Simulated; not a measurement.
# Ga2O3: the cell at several levels of theory

How does the equilibrium cell of Ga2O3, beta-gallia host depend on the functional? It is relaxed with PBE, r2SCAN and PBEsol. This is a trial cell built on a prototype, not taken from a measured structure, and it needn't be the compound's ground state.

Program: an electronic-structure code. PAW datasets, plane waves, zero pressure. Spin-unpolarised throughout. Whether this structure exists isn't addressed.

## (1) Starting point

It is monoclinic, C2/m (No. 12); a = 12.280 Å, b = 3.048 Å, c = 5.817 Å, β = 103.8° in the conventional setting, 10.57 Å³ an atom. Ga has 6 O at 1.94–2.08 Å; Ga has 4 O at 1.84–1.87 Å; O has 3 Ga at 1.84–1.94 Å; O has 4 Ga at 1.87–2.08 Å; O has 3 Ga at 1.84–1.95 Å.

Coordinates:

Space group C2/m (No. 12). a = 12.280 Å, b = 3.048 Å, c = 5.817 Å, α = 90.00°, β = 103.76°, γ = 90.00°
```csv
atom,site,symmetry,x,y,z
Ga,4i,m,0.3412,0.0000,0.6853
Ga,4i,m,0.4095,0.5000,0.2052
O,4i,m,0.0035,0.5000,0.7433
O,4i,m,0.3266,0.5000,0.4368
O,4i,m,0.1645,0.0000,0.1092
```

## (2) Relaxation with PBE

The input, input.yaml:

```yaml
crystal:
  lattice:
    - [6.14023671, -1.52378368, 0.0]
    - [6.14023671, 1.52378368, 0.0]
    - [-1.38413089, 0.0, 5.65034886]
  atoms:
    - { symbol: Ga, position: [0.3411617, 0.3411617, 0.68526966] }
    - { symbol: Ga, position: [0.6588383, 0.6588383, 0.31473034] }
    - { symbol: Ga, position: [0.9095256, 0.9095256, 0.205214] }
    - { symbol: Ga, position: [0.0904744, 0.0904744, 0.794786] }
    - { symbol: O, position: [0.50353087, 0.50353087, 0.74333591] }
    - { symbol: O, position: [0.49646913, 0.49646913, 0.25666409] }
    - { symbol: O, position: [0.82662894, 0.82662894, 0.43676984] }
    - { symbol: O, position: [0.17337106, 0.17337106, 0.56323016] }
    - { symbol: O, position: [0.16450498, 0.16450498, 0.10915408] }
    - { symbol: O, position: [0.83549502, 0.83549502, 0.89084592] }
kpoints:
  mp_grid: { grid: [8, 8, 4] }
hamiltonian:
  xc: pbe
scf:
  occupations: { method: fermi_dirac, width: 0.02 }
relax:
  f_tol: 0.005
  cell: {}
```

Command:

```console
> dft run input.yaml --threads 2 --pin off --max-ram 29491MiB --backend cpu --events-out ev --progress --plain --runs-dir out
```

Further steps of the session: Relaxing with r2SCAN; Relaxing with PBEsol.

What does the calculation give? Wanted: for each run, a; b; c; β; volume; space group; SCF geometries.

The runs gave:

| level | a (Å) | b (Å) | c (Å) | β (°) | volume (Å³/atom) | space group | SCF geometries |
| --- | --- | --- | --- | --- | --- | --- | --- |
| PBE | 12.454 | 3.083 | 5.878 | 103.702 | 10.964 | C2/m | 9 |
| r2SCAN | 12.255 | 3.039 | 5.808 | 103.806 | 10.504 | C2/m | 7 |
| PBEsol | 12.278 | 3.047 | 5.811 | 103.724 | 10.561 | C2/m | 9 |

**Reading.** From the start to the first minimum the volume moved by +3.7 %. r2SCAN gives the smallest cell and PBE the largest; they differ by 4.4 % in volume, a mean of 1.4 % in length. A measured a is 12.23 Å (quoted in “Theoretical and experimental investigation of optical absorption anisotropy in \beta-Ga2O3”, 2015, arxiv:1511.02601); the misses are PBE +1.8 %, r2SCAN +0.2 %, PBEsol +0.4 %. 3 values of this kind are on record (12.214 to 12.2342 Å); this one was drawn at random. A measured c is 5.7981 Å (quoted in “Band-to-band transitions, selection rules, effective mass and exciton binding energy parameters in monoclinic \beta-Ga2O3”, 2017, arxiv:1704.06711); the misses are PBE +1.4 %, r2SCAN +0.2 %, PBEsol +0.2 %. 2 values of this kind are on record (5.7981 to 5.81359 Å); this one was drawn at random. The calculation is for a static lattice, without the thermal expansion and zero-point motion that a measured cell holds.

**Sources of the measured values.**

Β-Ga₂O₃ has a lattice constant b of 3.0384 ± 0.0005 Å at room temperature, from Rietveld refinement of X-ray diffraction on powder in an unmilled mixture with α-Fe₂O₃ [3]. In a film sputtered onto (0001) sapphire and annealed in air at 800 °C, high-resolution electron microscopy shows fringe spacings of 4.69 Å for (−201), 2.97 Å for (400) and 2.83 Å for (−202) [5].

All fifteen Raman-active modes were measured at 293 K with polarized 532 nm light on an undoped Czochralski crystal holding 3.4 × 10¹⁷ free electrons per cm³ [1]. The ten A_g modes, taken on the (010) face, lie at 111.4, 170.4, 200.9, 320.9, 347.2, 417.0, 475.6, 630.4, 658.5 and 766.9 cm⁻¹ [1]. The five B_g modes, taken on the (−201) face, lie at 114.8, 145.5, 353.5, 476.6 and 652.6 cm⁻¹ [1]. A_g(7) and B_g(4) are only 1.0 cm⁻¹ apart, and most experiments do not tell them apart [1].

The direct optical transitions depend strongly on polarization. Generalized ellipsometry on (010) and (−201) surfaces of crystals grown by the edge-defined film-fed method puts the lowest one at 5.04 ± 0.01 eV, polarized in the a–c plane at 115.1° from a, which is close to c [2]. The next lies at 5.40 ± 0.01 eV, polarized at 25.2° from a, and the lowest transition polarized along b lies at 5.64 ± 0.01 eV [2]. All three are assigned to the zone centre and are band-to-band energies, with the exciton part separated by a line-shape model [2]. The exciton binding energies from the same analysis are 0.12, 0.18 and 0.23 eV for the transitions polarized near c, along b and near a, each ± 0.01 eV [2]. The lowest exciton transition therefore falls at 4.92 eV, and it is the band-to-band energies that correspond to a calculation without electron–hole interaction. Lattice vibrations, including zero-point motion, lower these energies relative to a static-lattice calculation, by more than the quoted fit uncertainty.

Higher transitions, in which the exciton part is not separated, appear at 5.86 ± 0.01 and 7.42 ± 0.03 eV for polarization along b, and at 6.53 ± 0.01 and 6.94 ± 0.01 eV in the a–c plane, at 50.4° and 114.6° from a [2].

X-ray photoelectron spectroscopy on a polycrystalline β-Ga₂O₃ substrate gives binding energies of 530.6 eV for O 1s, 1117.9 eV for Ga 2p₃/₂ and 1144.7 eV for Ga 2p₁/₂ [4]. The absolute energies depend on the energy reference, but the Ga 2p spin–orbit splitting of 26.8 eV does not.

The Debye temperature is 738 K, from a Debye-model fit to the heat capacity of a Sn-doped crystal measured by differential scanning calorimetry between 123 and 748 K [6]. The fit counts all five atoms of the formula unit [6]. It is an effective value for that range, best compared with a similar fit to a calculated heat capacity rather than with a Debye temperature derived from elastic constants.

Sources

[1] "First and Second Order Raman Spectroscopy of Monoclinic $\beta-\mathrm{Ga}_2\mathrm{O}_{3}$" (2022, arXiv:2201.05154)
[2] "Band-to-band transitions, selection rules, effective mass and exciton binding energy parameters in monoclinic \beta-Ga2O3" (2017, arXiv:1704.06711)
[3] "Multifunctional GaFeO3 Obtained via Mechanochemical Activation Followed by Calcination of Equimolar Nano-System Ga2O3–Fe2O3" (2020, doi:10.3390/nano11010057)
[4] "Electrical Characterizations of Planar Ga2O3 Schottky Barrier Diodes" (2021, doi:10.3390/mi12030259)
[5] "High-Performance Deep Ultraviolet Photodetector Based on NiO/β-Ga2O3 Heterojunction" (2020, doi:10.1186/s11671-020-3271-9)
[6] "Anisotropic Thermal Conductivity in Single Crystal beta-Gallium Oxide" (2014, arXiv:1412.7472)

From “Theoretical and experimental investigation of optical absorption anisotropy in \beta-Ga2O3”, 2015, arxiv:1511.02601, for a bulk crystal of Ga2O3: lattice constant a 12.23 Å.

“Band-to-band transitions, selection rules, effective mass and exciton binding energy parameters in monoclinic \beta-Ga2O3”, 2017, arxiv:1704.06711 quotes, for a bulk crystal of Ga2O3: lattice constant c 5.7981 Å.

Wall-clock times with 10 atoms in the input: PBEsol relaxation, 73 s; PBE relaxation, 73 s; r2SCAN relaxation, 2.1 min. They ran on 2 threads of AMD EPYC 7R13 (Zen 3). Each time covers all that its run computed. The machines were shared, and the program was a development build.
